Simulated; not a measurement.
# Rb3B12H12I: Electric field gradients

The cell is a computed structure from the Materials Project (it need not be an observed phase), atoms as given.

```
Rb B H I
1.0
     5.23670    3.02341    3.93897
    -5.23670    3.02341    3.93897
     0.00000   -6.04683    3.93897
Rb B H I
3 12 12 1
Direct
  0.50000 0.00000 0.50000
  0.50000 0.50000 0.00000
  0.00000 0.50000 0.50000
  0.84356 0.11864 0.11864
  0.15644 0.88136 0.88136
  0.88136 0.88136 0.15644
  0.88136 0.15644 0.88136
  0.05739 0.22727 0.05739
  0.05739 0.05739 0.22727
  0.22727 0.05739 0.05739
  0.77273 0.94261 0.94261
  0.94261 0.77273 0.94261
  0.94261 0.94261 0.77273
  0.11864 0.84356 0.11864
  0.11864 0.11864 0.84356
  0.79620 0.26727 0.79620
  0.79620 0.79620 0.26727
  0.26727 0.79620 0.79620
  0.73273 0.20380 0.20380
  0.90232 0.61123 0.90232
  0.90232 0.90232 0.61123
  0.61123 0.90232 0.90232
  0.38877 0.09768 0.09768
  0.09768 0.38877 0.09768
  0.09768 0.09768 0.38877
  0.20380 0.73273 0.20380
  0.20380 0.20380 0.73273
  0.50000 0.50000 0.50000
```

Atom numbers follow the list; atoms alike are taken as one site, whose name carries the number of the first.

The numbers come from a DFT calculation (r2SCAN, plane waves and PAW, scalar-relativistic, 500 eV cutoff, Γ-centred 5×5×5 k-points, Fermi–Dirac smearing 0.05 eV).

C_Q = eQV_zz/h, which is 24.18 MHz for Q = 1 b and V_zz = 10²¹ V/m²; η = (V_xx − V_yy)/V_zz.

⁸⁵Rb: I = 5/2, Q = 276.0 mb; ¹¹B: I = 3/2, Q = 40.59 mb; ²H: I = 1, Q = 2.858 mb; ¹²⁷I: I = 5/2, Q = -688.2 mb. Q values from Pyykkö, Mol. Phys. 116, 1328 (2018).

```
site  atoms (order as listed)                                            first shell  V_zz (10²¹ V/m²)     η  C_Q (MHz)
  Rb                  1, 2, 3  4 H at 3.10 Å, 2 I at 3.61 Å; also 6 H at 3.16–3.39 Å             -3.25  0.17      -21.7
  B4       4, 5, 6, 7, 14, 15                           1 H at 1.21 Å, 5 B at 1.78 Å             -0.64  0.01     -0.633
  B8     8, 9, 10, 11, 12, 13                           1 H at 1.20 Å, 5 B at 1.78 Å             -0.74  0.02     -0.724
 H16   16, 17, 18, 19, 26, 27                                          1 B at 1.21 Å              1.89  0.02      0.131
 H20   20, 21, 22, 23, 24, 25                                          1 B at 1.20 Å              1.92  0.04      0.133
   I                       28                                         6 Rb at 3.61 Å             -1.95  0.00       32.4
```

An axis of threefold or higher order runs through I, so V_zz lies along it and η is zero. At B4 and B8 V_zz points along its shortest bond, to H (within 2°) in each case. At H16 and H20 V_zz points along its bond to B (within 1°) in each case.

Without spin–orbit coupling the gradients at and beside I can be off by some per cent, at some sites by more. With these PAW files V_zz is typically within 2 to 3 % of all-electron values, but misses above 10 % occur on I.

Hardware: 1 thread of Intel Xeon 6975P-C (Granite Rapids) (x86_64; 16 cores open to the job, memory cap 2.5 GiB, no GPU), a shared host with a load of 0.4 a core. Wall time 48 s, CPU time 48 s, peak memory 1.5 GiB.
